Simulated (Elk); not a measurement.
## Polar Kerr spectrum of Fe₃Ge (Pm-3m)

```
CELL_PARAMETERS angstrom
3.66050 0.00000 0.00000
0.00000 3.66050 0.00000
0.00000 0.00000 3.66050
ATOMIC_POSITIONS crystal
Fe 0.00000 0.50000 0.50000
Fe 0.50000 0.50000 0.00000
Fe 0.50000 0.00000 0.50000
Ge 0.00000 0.00000 0.00000
```

The source of the geometry is a structure from the Materials Project; atoms and cell stay fixed.

Settings: PBE, 8×8×8 k mesh, Fermi–Dirac smearing of 0.03 eV. Elk is version 11.2.3 with local patches, all-electron APW+lo. Site moments are integrated in spheres about the atoms. Seed fields start moments on Fe1↑, Fe2↑, Fe3↑.

Spin–orbit coupling is on, with moments along z. The ground state is converged again, to looser thresholds, on a 12×12×12 mesh, where the moments are read and the optical conductivity of independent particles is summed with a Lorentzian width of 0.2 eV and a Drude term of the same width. θ + iε = −σxy/(σxx √(1 + 4πiσxx/ω)) for light along z, polarised along x, and the spin magnetisation along +z, which has the majority spins' angular momentum along −z.

| ħω (eV) | rotation θ (°) | ellipticity ε (°) | Re σxx (10¹⁵ s⁻¹) | ω Im σxy (10³⁰ s⁻²) |
| --- | --- | --- | --- | --- |
| 0.40 | -0.039 | +0.221 | 4.29 | +0.010 |
| 0.60 | -0.227 | +0.344 | 3.69 | +0.020 |
| 0.80 | -0.441 | +0.236 | 3.81 | +0.033 |
| 1.00 | -0.487 | +0.062 | 4.50 | +0.075 |
| 1.20 | -0.388 | -0.035 | 6.01 | +0.202 |
| 1.40 | -0.366 | -0.024 | 7.59 | +0.432 |
| 1.60 | -0.336 | -0.035 | 7.76 | +0.614 |
| 1.80 | -0.337 | -0.014 | 6.91 | +0.612 |
| 2.00 | -0.364 | 0.000 | 6.21 | +0.621 |
| 2.20 | -0.445 | -0.031 | 5.56 | +0.712 |
| 2.39 | -0.432 | -0.129 | 5.23 | +0.699 |
| 2.59 | -0.399 | -0.149 | 4.85 | +0.612 |
| 2.79 | -0.394 | -0.174 | 4.71 | +0.603 |
| 2.99 | -0.375 | -0.213 | 4.48 | +0.570 |
| 3.19 | -0.366 | -0.225 | 4.31 | +0.547 |
| 3.39 | -0.352 | -0.262 | 4.24 | +0.548 |
| 3.59 | -0.335 | -0.313 | 4.45 | +0.623 |
| 3.79 | -0.272 | -0.345 | 4.70 | +0.648 |
| 3.99 | -0.215 | -0.343 | 4.88 | +0.629 |
| 4.19 | -0.184 | -0.330 | 5.06 | +0.619 |
| 4.39 | -0.161 | -0.318 | 5.12 | +0.596 |
| 4.59 | -0.141 | -0.327 | 5.23 | +0.616 |
| 4.79 | -0.105 | -0.323 | 5.53 | +0.621 |
| 4.99 | -0.096 | -0.317 | 5.78 | +0.628 |
| 5.19 | -0.055 | -0.338 | 5.90 | +0.583 |
| 5.39 | +0.022 | -0.304 | 5.98 | +0.357 |
| 5.59 | +0.010 | -0.257 | 6.13 | +0.299 |
| 5.79 | +0.039 | -0.259 | 6.08 | +0.189 |
| 5.99 | +0.064 | -0.197 | 6.10 | +0.013 |
| 6.19 | +0.042 | -0.201 | 6.00 | +0.023 |
| 6.39 | +0.078 | -0.171 | 5.69 | -0.150 |
| 6.59 | +0.076 | -0.129 | 5.49 | -0.178 |
| 6.78 | +0.076 | -0.097 | 5.37 | -0.214 |
| 6.98 | +0.048 | -0.056 | 4.82 | -0.143 |

**Question.** What spin and orbital moments go with this spectrum?

**Answer.** Site moments (μB): Fe1 2.22, Fe2 2.22, Fe3 2.22, Ge4 -0.13. Cell moment 6.46 μB. Orbital moments in the spheres (μB, signed like the spin moments): Fe1 +0.051, Fe2 +0.059, Fe3 +0.051, Ge4 0.000.

Elk makes no search for lower states. An unnamed-code run of the same cell ends with similar spin moments, but no second code checked the orbital moments or the optical spectrum, which moves with the basis, the empty states and the mesh. The magnetic state is the one that this cell and start allow. It needn't be the compound's measured order, which may need a larger cell or be absent.

Timing: the Elk run behind this (4 atoms in its input) took 33 min on 2 threads of Arm Neoverse N1. Command: `OMP_NUM_THREADS=2 elk`. The host was shared with other jobs, which can slow a run.
